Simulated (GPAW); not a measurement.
Crystal: V.

```
V
1.0
    -1.51435    1.51435    1.51435
     1.51435   -1.51435    1.51435
     1.51435    1.51435   -1.51435
V
1
Direct
  0.00000 0.00000 0.00000
```

Base run:

| Item | Value |
| --- | --- |
| Program | GPAW 26.7.0 |
| Functional | PBEsol |
| Potentials or basis | PAW data sets generated in the run's folder for this functional |
| Cutoff | 600 eV |
| Basis | pw |
| k mesh | 12 × 12 × 12 |
| Occupations | fermi-dirac, width 0.05 eV |
| Spin | collinear spin, ferromagnetic start |
| Starting moments | [2.0] μB |
| Hubbard terms | V d U = 8 eV |

Its results: pressure 72.8 GPa; net moment 2.78 μB per cell; site moments V +2.51 μB.

Problem. The run is repeated on the same cell with these changes: hubbard terms from V d U = 8 eV to V d U = 4 eV. What comes out?

Solution. Pressure 15.9 GPa; net moment 1.47 μB per cell; site moments V +1.30 μB.

Caveats: the U is typed as a test and isn't derived for this compound; the pressure on the cell as given is tens of GPa (some runs).

Of two timed runs behind this (PBEsol+U band structure), the shorter took 23 s of wall time and the longer 25 s, on one thread of Intel Xeon 6975P-C (Granite Rapids). The hosts were shared, so the times are rough.
